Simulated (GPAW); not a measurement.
# PtS2 (P-3m1) in GPAW: a series of runs, part 2 of 2

GPAW 26.7.0. Earlier steps stand in the parts before.

**5. Relaxation of cell and atoms, PBEsol, target pressure 10 GPa, at which the enthalpy is minimised**

File run.py:

```python
from ase import Atoms
from ase.filters import FrechetCellFilter
from ase.io import write
from ase.optimize import BFGS
from ase.units import GPa
from gpaw import GPAW, PW, setup_paths

setup_paths.insert(0, '.')

atoms = Atoms(['Pt', 'S', 'S'],
              cell=[[3.5432, 0.0, 0.0],
                    [-1.7716, 3.0685012107, 0.0],
                    [0.0, 0.0, 5.0388]],
              scaled_positions=[[0.0, 0.0, 0.0],
                                [0.6666666667, 0.3333333333, 0.773],
                                [0.3333333333, 0.6666666667, 0.227]],
              pbc=True)

calc = GPAW(mode=PW(600),
            xc='PBEsol',
            kpts={'size': (6, 6, 4), 'gamma': True},
            occupations={'name': 'fermi-dirac', 'width': 0.05},
            nbands=26,
            convergence={'density': 1e-05, 'forces': 0.0001},
            maxiter=150,
            txt='gpaw.txt')
atoms.calc = calc
opt = BFGS(FrechetCellFilter(atoms, scalar_pressure=10 * GPa), trajectory='relax.traj', logfile='-')
done = opt.run(fmax=0.02, steps=60)
calc.write('gs.gpw')
write('result.traj', atoms)
print('Converged:', done)
print('Cell:', atoms.cell.cellpar().round(4))
print('Volume:', round(atoms.get_volume(), 4))
print(atoms.get_scaled_positions().round(5))
```

Potentials or basis: PAW data sets generated in the run's folder for this functional, pw.

Command:

```bash
> gpaw-setup -f PBEsol Pt S
> OMP_NUM_THREADS=1 python run.py
```

gpaw.txt:

```text
__  _  _
 | _ |_)|_||  |
 |__||  | ||/\| - 26.7.0

Input parameters:
  mode=PW(ecut=600.0),
  convergence={'density': 1e-05, 'forces': 0.0001},
  kpts=MonkhorstPack(size=(6, 6, 4), gamma=True),
  maxiter=150,
  nbands=26,
  occupations=Occupations(name='fermi-dirac', width=0.05),
  xc=XC(name='PBEsol')

Diagonalizing LCAO Hamiltonian
Converting LCAO to pw mode

            S

         S

       Pt

Atoms  # Å, Bohr magnetons
|   | symbol |         x |        y |        z |    initial magnetic moments |
|---|--------|-----------|----------|----------|-----------------------------|
| 0 |     Pt |  0.000000 | 0.000000 | 0.000000 | ( 0.0000,  0.0000,  0.0000) |
| 1 |      S |  1.771600 | 1.022834 | 3.894992 | ( 0.0000,  0.0000,  0.0000) |
| 2 |      S | -0.000000 | 2.045667 | 1.143808 | ( 0.0000,  0.0000,  0.0000) |

Unit cell  # Å
| periodic |         x |        y |        z |  lengths |     angles |
|----------|-----------|----------|----------|----------|------------|
|      yes |  3.543200 | 0.000000 | 0.000000 | 3.543200 |  90.000000 |
|      yes | -1.771600 | 3.068501 | 0.000000 | 3.543200 |  90.000000 |
|      yes |  0.000000 | 0.000000 | 5.038800 | 5.038800 | 120.000000 |

Number of symmetries: 12
Symmetry operations  # r_c * U_cc + t_c -> r_c
|    | kind |            matrix            |
|----|------|------------------------------|
|  0 |  σ   |  1, 1, 0,  0,-1, 0,  0, 0, 1 |
|  1 |  S6  |  1, 1, 0, -1, 0, 0,  0, 0,-1 |
|  2 |  E   |  1, 0, 0,  0, 1, 0,  0, 0, 1 |
|  3 |  C2  |  1, 0, 0, -1,-1, 0,  0, 0,-1 |
|  4 |  C2  |  0, 1, 0,  1, 0, 0,  0, 0,-1 |
|  5 |  C3  |  0, 1, 0, -1,-1, 0,  0, 0, 1 |
|  6 |  S6  |  0,-1, 0,  1, 1, 0,  0, 0,-1 |
|  7 |  σ   |  0,-1, 0, -1, 0, 0,  0, 0, 1 |
|  8 |  σ   | -1, 0, 0,  1, 1, 0,  0, 0, 1 |
|  9 |  i   | -1, 0, 0,  0,-1, 0,  0, 0,-1 |
| 10 |  C3  | -1,-1, 0,  1, 0, 0,  0, 0, 1 |
| 11 |  C2  | -1,-1, 0,  0, 1, 0,  0, 0,-1 |
[... 221 lines left out ...]
Atoms  # Å, Bohr magnetons
|   | symbol |         x |         y |        z |    initial magnetic moments |
|---|--------|-----------|-----------|----------|-----------------------------|
| 0 |     Pt |  0.000000 | -0.000000 | 0.000000 | ( 0.0000,  0.0000,  0.0000) |
| 1 |      S |  1.768369 |  1.020968 | 3.872631 | ( 0.0000,  0.0000,  0.0000) |
| 2 |      S | -0.000000 |  2.041936 | 1.155176 | ( 0.0000,  0.0000,  0.0000) |

Unit cell  # Å
| periodic |         x |         y |        z |  lengths |     angles |
|----------|-----------|-----------|----------|----------|------------|
|      yes |  3.536737 | -0.000000 | 0.000000 | 3.536737 |  90.000000 |
|      yes | -1.768369 |  3.062904 | 0.000000 | 3.536737 |  90.000000 |
|      yes |  0.000000 |  0.000000 | 5.027807 | 5.027807 | 120.000000 |

Number of symmetries: 12
Symmetry operations  # r_c * U_cc + t_c -> r_c
|    | kind |            matrix            |
|----|------|------------------------------|
|  0 |  σ   |  1, 1, 0,  0,-1, 0,  0, 0, 1 |
|  1 |  S6  |  1, 1, 0, -1, 0, 0,  0, 0,-1 |
|  2 |  E   |  1, 0, 0,  0, 1, 0,  0, 0, 1 |
|  3 |  C2  |  1, 0, 0, -1,-1, 0,  0, 0,-1 |
|  4 |  C2  |  0, 1, 0,  1, 0, 0,  0, 0,-1 |
|  5 |  C3  |  0, 1, 0, -1,-1, 0,  0, 0, 1 |
|  6 |  S6  |  0,-1, 0,  1, 1, 0,  0, 0,-1 |
|  7 |  σ   |  0,-1, 0, -1, 0, 0,  0, 0, 1 |
|  8 |  σ   | -1, 0, 0,  1, 1, 0,  0, 0, 1 |
|  9 |  i   | -1, 0, 0,  0,-1, 0,  0, 0,-1 |
| 10 |  C3  | -1,-1, 0,  1, 0, 0,  0, 0, 1 |
| 11 |  C2  | -1,-1, 0,  0, 1, 0,  0, 0,-1 |
[... 443 lines left out ...]
Gap: 0.108 eV
Transition (v -> c):
  (s=0, k=0, n=13, [0.00, 0.00, 0.00]) -> (s=0, k=14, n=14, [0.33, 0.33, 0.00])
Direct/indirect transitions are different
Direct gap: 0.907 eV
Transition at: (s=0, k=3, n=13, [0.17, 0.00, -0.25])

Stress tensor  # eV/Ang^3
|         x |         y |        z |
|-----------|-----------|----------|
| -0.058206 |  0.000000 | 0.000000 |
|  0.000000 | -0.058206 | 0.000000 |
|  0.000000 |  0.000000 | 0.002113 |

Forces  # eV/Ang
|        x |        y |        z |
|----------|----------|----------|
|  0.00000 |  0.00000 |  0.00000 |  # Pt   0
| -0.00000 |  0.00000 |  0.34483 |  # S    1
|  0.00000 | -0.00000 | -0.34483 |  # S    2
[... 971 lines left out ...]
Stress tensor  # eV/Ang^3
|         x |         y |         z |
|-----------|-----------|-----------|
| -0.103747 |  0.000000 |  0.000000 |
|  0.000000 | -0.103747 | -0.000000 |
|  0.000000 | -0.000000 | -0.085007 |

Forces  # eV/Ang
|       x |        y |        z |
|---------|----------|----------|
| 0.00000 |  0.00000 |  0.00000 |  # Pt   0
| 0.00000 |  0.00000 | -0.39116 |  # S    1
| 0.00000 | -0.00000 |  0.39116 |  # S    2

Interpolating wave functions to new cell

            S
         S

       Pt
[... 409 lines left out ...]
SCF iterations
|iter     | |      energy | eigst |  dens |force |
|---------|-|-------------|-------|-------|------|
|iter:   1| |  -17.170714 | -1.43 |       |      |
|iter:   2| |  -17.143143 | -3.98 | -1.71 |      |
|iter:   3| |  -17.077053 | -2.88 | -1.80 |      |
|iter:   4| |  -17.075418 | -4.14 | -2.53 |      |
|iter:   5| |  -17.075390c| -5.95 | -3.02 |      |
|iter:   6| |  -17.075378c| -6.30 | -3.24 |      |
|iter:   7| |  -17.075378c| -8.02c| -4.19 |      |
|iter:   8| |  -17.075378c| -8.50c| -4.56 |      |
|iter:   9| |  -17.075378c| -9.18c| -5.38c|      |
|iter:  10| |  -17.075378c| -9.78c| -6.06c|-3.84 |
|iter:  11| |  -17.075378c|-10.33c| -6.74c|-6.74c|

Converged in 11 steps
Energy contributions relative to reference atoms: (reference = -521915.989661)

Energy contributions:
  Kinetic:          10.122135
  Coulomb:          -9.725108
  Zero:             -0.359260
  External:          0.000000
  Xc:              -17.109770
  Entropy:          -0.006750
  Spinorbit:         0.000000
  ----------------------------
  Free energy:     -17.078753
  Extrapolated:    -17.075378
[... 282 lines left out ...]
Forces  # eV/Ang
|        x |        y |        z |
|----------|----------|----------|
| -0.00000 |  0.00000 |  0.00000 |  # Pt   0
|  0.00000 |  0.00000 | -0.00226 |  # S    1
|  0.00000 | -0.00000 |  0.00226 |  # S    2

# Writing to gs.gpw (mode='')
```

stdout:

```text
Step          Energy          fmax
BFGS:    0      -13.752183        0.972568
BFGS:    1      -13.785058        0.864439
BFGS:    2      -14.009268        1.068174
BFGS:    3      -14.026256        0.957728
BFGS:    4      -14.091684        0.853822
BFGS:    5      -14.117343        0.899256
BFGS:    6      -14.202102        0.618809
BFGS:    7      -14.219879        0.222102
BFGS:    8      -14.224093        0.060014
BFGS:    9      -14.224535        0.011291
Converged: True
Cell: [  3.5344   3.5344   4.2392  90.      90.     120.    ]
Volume: 45.8609
[[0.      0.      0.     ]
 [0.66667 0.33333 0.72111]
 [0.33333 0.66667 0.27889]]
```

Hardware: 1 thread of Arm Neoverse V1, shared host.

Results:

| Property | Result |
| --- | --- |
| Free energy | -17.0869 eV |
| Relaxed volume | 15.29 Å³/atom |
| Relaxed cell | a = 3.534 Å, b = 3.534 Å, c = 4.239 Å, α = 90.00°, β = 90.00°, γ = 120.00° |
| Space group after relaxing (to 0.05 Å) | P-3m1 (No. 164) |
| Energy change on relaxing (the enthalpy is what falls) | +29.3 meV/atom |
| Ionic steps | 10 |
| Pressure after relaxing | 9.9 GPa |
| Band gap on the k mesh | none (metal or under the smearing width) |

Forces on the atoms (eV/Å):
```
Pt   0.000  0.000  0.000
S    0.000  0.000 -0.002
S    0.000  0.000  0.002
```

Step by step:
| step | energy change (eV) | largest force (eV/Å) | pressure (GPa) | volume (Å³) |
| --- | --- | --- | --- | --- |
| 1 | 0.0000 | 0.9726 | 6.42 | 54.78 |
| 2 | -0.0130 | 0.8663 | 6.15 | 54.46 |
| 3 | 0.0641 | 0.3448 | 6.10 | 49.66 |
| 4 | 0.0785 | 0.2699 | 7.35 | 49.16 |
| 5 | 0.1776 | 0.2662 | 15.10 | 46.55 |
| 6 | 0.1776 | 0.3794 | 15.97 | 46.14 |
| 7 | 0.1695 | 0.3912 | 15.62 | 44.91 |
| 8 | 0.1052 | 0.2650 | 11.83 | 45.65 |
| 9 | 0.0961 | 0.0597 | 10.42 | 45.74 |
| 10 | 0.0880 | 0.0023 | 9.91 | 45.86 |

Final structure:
```yaml
crystal:
  lattice:
    - [3.53438, 0.00000, 0.00000]
    - [-1.76719, 3.06087, 0.00000]
    - [0.00000, 0.00000, 4.23921]
  atoms:
    - { symbol: Pt, position: [0.00000, 0.00000, 0.00000] }
    - { symbol: S, position: [0.66667, 0.33333, 0.72111] }
    - { symbol: S, position: [0.33333, 0.66667, 0.27889] }
```

Levels at points of the mesh, in eV from the Fermi level:
```tsv
k point	band 12	band 13	band 14	band 15	band 16	band 17
(0.00, 0.00, 0.00)	-1.61	-1.61	0.57	0.61	0.61	2.73
(0.00, 0.00, 0.50)	-2.68	-2.68	-1.52	2.71	2.71	5.57
(0.50, 0.50, 0.00)	-3.77	-3.68	-3.16	0.69	2.92	5.79
(0.50, 0.50, 0.50)	-3.35	-3.11	-1.34	0.25	1.91	4.69
```

Caveat: the real-space grid changes only in steps as the cell moves; the volume moved by over 15 % at a fixed basis, so the end points are rough. The run has no spin-orbit coupling, so splittings on Pt are missing.

**6. Summary**

| cell | target pressure | gap on the mesh (eV) | pressure (GPa) | largest force (eV/Å) |
| --- | --- | --- | --- | --- |
| relaxed | - | 0.26 | 0.0 | 0.01 |
| relaxed to 2 GPa | 2 GPa | none | 2.0 | 0.01 |
| relaxed to 5 GPa | 5 GPa | none | 5.1 | 0.01 |
| relaxed to 10 GPa | 10 GPa | none | 9.9 | - |

Alike in all rows: task relaxation of cell and atoms; level PBEsol; potentials or basis PAW data sets generated in the run's folder for this functional, pw; no spin polarisation; k mesh 6 × 6 × 4; cutoff (eV) 600; smearing fermi-dirac 0.05 eV.

Caveats: the real-space grid changes only in steps as the cell moves; spin-orbit coupling is left out, which moves the levels of the heavy elements (some runs); the volume moved by over 15 % at a fixed basis, so the end points are rough (some runs).

Absolute energies hang on the potentials; compare differences alone.
